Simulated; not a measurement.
## What is wrong with this input? (LiBi)

Intended: LiBi, PBE, plane waves and PAW. The input:

```yaml
crystal:
  lattice:
    - [3.32059003, 0.0, 0.0]
    - [0.0, 3.32059003, 0.0]
    - [0.0, 0.0, 4.31978816]
  atoms:
    - { symbol: Li, position: [0.5, 0.5, 0.5] }
    - { symbol: Bi, position: [0.0, 0.0, 0.0] }
basis:
  ecutwfc: 420
kpoints:
  mp_grid: { grid: [12, 12, 10] }
hamiltonian:
  xc: pbe
scf:
  occupations: { method: gaussian, width: 0.1 }
  max_iter: 2
output:
  forces: true
  stress: true
  eigenvalues: true
```

From the log (HF is the Harris–Foulkes energy, dr2 the density residual in eV):

```text
Pseudopotential: Li, paw, valence charge 3, recommended cutoff 420 eV (normal)
Pseudopotential: Bi, paw, valence charge 15, recommended cutoff 420 eV (normal)
Crystal: 2 atoms, lattice volume = 47.631 Å³
Basis set: ecut = 420 eV, 935 PW (Γ), exchange–correlation on 48×48×60 points (8 copies of the dense FFT grid, shifted against one another)
Bands: 13, of which v1, the nominal top of the filled ones, is band 9 counted from 1 (8 counted from 0)
Symmetry: 16 space group operations
Space group: P4/mmm (ITA 123), of the structure as read, at distance tolerance 3.6e-5 Å
k-points: 168 of 1440
Initial density: superposition of atomic densities, corrected by the library's trained network
SCF iter   1: HF=-12601.992845 eV  Δρ=2.41e-3  dr2=3.49e-3
SCF iter   2: HF=-12601.992401 eV  Δρ=1.49e-3  dr2=1.43e-3
Error: did not converge after 2 iterations: dr2 = 1.43e-3 (threshold 1.00e-7), under the density mixer `msr1`, which `scf.mixing.algorithm: auto` chose by the deck's other keys (type `scf.mixing.algorithm: msr1` to keep it); raise `scf.max_iter`, which need not help a stalled SCF …
```

**Question.** Which fault does the input hold?
A. An atom listed twice
B. Plain mixing at a large step in a long cell
C. Cartesian positions typed as fractional ones
D. A key that the program doesn't know
E. Too few SCF iterations allowed

**Answer.** E. The limit came before the density residual met its threshold. The cure is a higher or no limit.

Fix:

```diff
 scf:
-  max_iter: 2
```

Result of the mended run: a pressure of 0.63 GPa, no gap.

Of two timed runs behind this (inputs of 2 atoms; 1 unconverged or failed), the shorter lasted 3.5 s of wall time and the longer 6.7 s, on 2 threads (processor not recorded). The program was a development build.
